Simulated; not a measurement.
## LaCuS2: the gap from level to level

A database entry relaxed whole under r2SCAN at zero pressure (P2_1/c, No. 14):

```
La Cu S
1.0
     6.61093    0.00000    0.03857
     0.00000    7.31125    0.00000
    -1.00784    0.00000    6.86999
La Cu S
4 4 8
Direct
  0.31058 0.94644 0.69887
  0.68942 0.44644 0.80113
  0.68942 0.05356 0.30113
  0.31058 0.55356 0.19887
  0.92751 0.83759 0.95284
  0.07249 0.33759 0.54716
  0.07249 0.16241 0.04716
  0.92751 0.66241 0.45284
  0.59242 0.77437 0.99888
  0.40758 0.27437 0.50112
  0.40758 0.22563 0.00112
  0.59242 0.72563 0.49888
  0.08558 0.61782 0.77609
  0.91442 0.11782 0.72391
  0.91442 0.38218 0.22391
  0.08558 0.88218 0.27609
```

Its volume is 20.77 Å³ an atom, -0.4 % against the entry's 20.86, a cell as deposited in COD (1981).

Single points on this cell with plane-wave PAW DFT (r2SCAN 500 eV, hybrids 420 eV; fermi-dirac occupations of width 0.020 eV; no moments): r2SCAN on a 4×4×4 Γ-centred mesh; r2SCAN with spin-orbit coupling on a 2×2×2 Γ-centred mesh; HSE06 on a 2×2×2 Γ-centred mesh; PBE0 on a 2×2×2 Γ-centred mesh.

Task: How do gap, pressure and charges move from level to level?

Result: The runs give:

```
                          level  gap (eV), or kind  pressure (GPa)  Bader charge of La (e)  Bader charge of Cu (e)  Bader charge of S (e)
                         r2SCAN               1.51            -0.1                   +1.89                   +0.45                  -1.17
r2SCAN with spin-orbit coupling               1.51             0.0                   +1.90                   +0.45                  -1.17
                          HSE06               2.17             0.2                   +1.94                   +0.42                  -1.18
                           PBE0               2.88             0.2                   +1.95                   +0.42                  -1.18
```

Under r2SCAN the gap is 1.51 eV, over mesh and band path. HSE06 moves it by +0.66 eV and PBE0 by +1.36 eV; PBE0 keeps its exact exchange at long range, which widens the gap over HSE06's by 0.70 eV on their common mesh. Spin-orbit coupling moves the r2SCAN gap by +0.00 eV. The charge on La goes from +1.89 to +1.94 e under HSE06.

Caveats: the relaxation kept the start's symmetry; HSE06 is read on its mesh and at the zone's corners, PBE0 on its mesh alone; hybrid pressures are good to a few tenths of a GPa; pressure is positive in compression.

Cost: 5 timed runs behind this (inputs of 16 atoms) took 75 s to 6.7 min of wall time each (median 3 min), on 6 threads of Intel Xeon Platinum 8259CL (Skylake/Cascade Lake). Launch command: `dft run input.yaml --threads 6 --pin off --max-ram 14336MiB --backend cpu --events-out ev --progress --plain --runs-dir out`. The hosts were shared, so the times are rough. The program was a development build.
